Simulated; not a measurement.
Runs of the program on LuSi2Rh2. Symmetry: I4/mmm, No. 139, tetragonal system. Conventional cell: a = 4.005 Å, b = 4.005 Å, c = 9.830 Å, α = 90.00°, β = 90.00°, γ = 90.00°. Lu (site symmetry 4/mmm) has 10 Si at 3.14 to 3.56 Å and 8 Rh at 3.17 Å as nearest neighbours. Rh (site symmetry -4m2) is surrounded by 4 Si at 2.29 Å. Around Si (site symmetry 4mm) lie 4 Rh at 2.29 Å.

| task | level | spin | cell | k mesh | points for each segment of the path | gap on the mesh (eV) | pressure (GPa) | relaxed volume (Å³/atom) | largest force (eV/Å) |
| --- | --- | --- | --- | --- | --- | --- | --- | --- | --- |
| relaxation of cell and atoms | RPBE | off | relaxed | 9 × 9 × 9 | - | none | 0.0 | 16.42 | - |
| band structure | PBEsol | SOC, no magnetisation | as given | 7 × 7 × 7 | 14 | none | 6.1 | - | 3.24 |
| band structure | PBEsol | off | as given | 9 × 9 × 9 | 14 | none | 6.3 | - | (b) |
| band structure | LDA | off | as given | 9 × 9 × 9 | 14 | none | 2.1 | - | 2.95 |
| relaxation of cell and atoms | LDA | off | relaxed | 9 × 9 × 9 | - | - | 0.0 | 15.24 | - |
| band structure | LDA | SOC, no magnetisation | as given | 7 × 7 × 7 | 14 | none | 1.9 | - | (c) |
| band structure | PBE | SOC, no magnetisation | as given | 7 × 7 × 7 | 14 | none | 11.8 | - | 3.48 |
| relaxation of cell and atoms | PBEsol | off | relaxed | 9 × 9 × 9 | - | none | 0.0 | 15.60 | - |
| band structure | RPBE | off | as given | 9 × 9 × 9 | 14 | none | 15.2 | - | (a) |

Alike in all rows: potentials or basis built-in PAW; cutoff (eV) 420; smearing fermi-dirac 0.05 eV.

Problem. Fill in the values left out.

Solution. (a) 3.56; (b) 3.19; (c) 2.99.

Caveats: the PAW data sets come from PBE, with cores solved anew for the run's functional, which leaves a small shift of forces and pressure (some runs); forces of over 1 eV/Å show positions far from the minimum, so gaps and moduli don't describe the material at rest (some runs); the plane-wave basis is chosen anew once the cell has moved, so the energies of steps on either side of that aren't comparable (some runs); spin-orbit coupling is left out, which moves the levels of the heavy elements (some runs); so large a pressure means that the cell lies far from this level's equilibrium, or that cutoff or potentials fall short (some runs).

A k mesh can miss the band edges, and rows without SOC leave out spin-orbit coupling on Lu, Rh.

A gap of «none» marks a metal or a gap under the smearing width.

Cost: 9 timed runs behind this (inputs of 5 atoms) took 5 to 73 s of wall time each (median 20 s), on 2 threads of AMD EPYC 9R45 (Zen 5). Among them: RPBE band structure, 5 s; LDA band structure, 6.3 s; LDA cell relaxation, 15 s; PBEsol cell relaxation, 21 s; PBEsol band structure with spin-orbit coupling, 63 s; LDA band structure with spin-orbit coupling, 73 s. Launch command: `dft run input.yaml --threads 2 --pin off --max-ram 5632MiB --backend cpu --events-out ev --progress --plain --runs-dir out`. Each time covers all that its run computed. The hosts were shared with other jobs. The program was a development build.
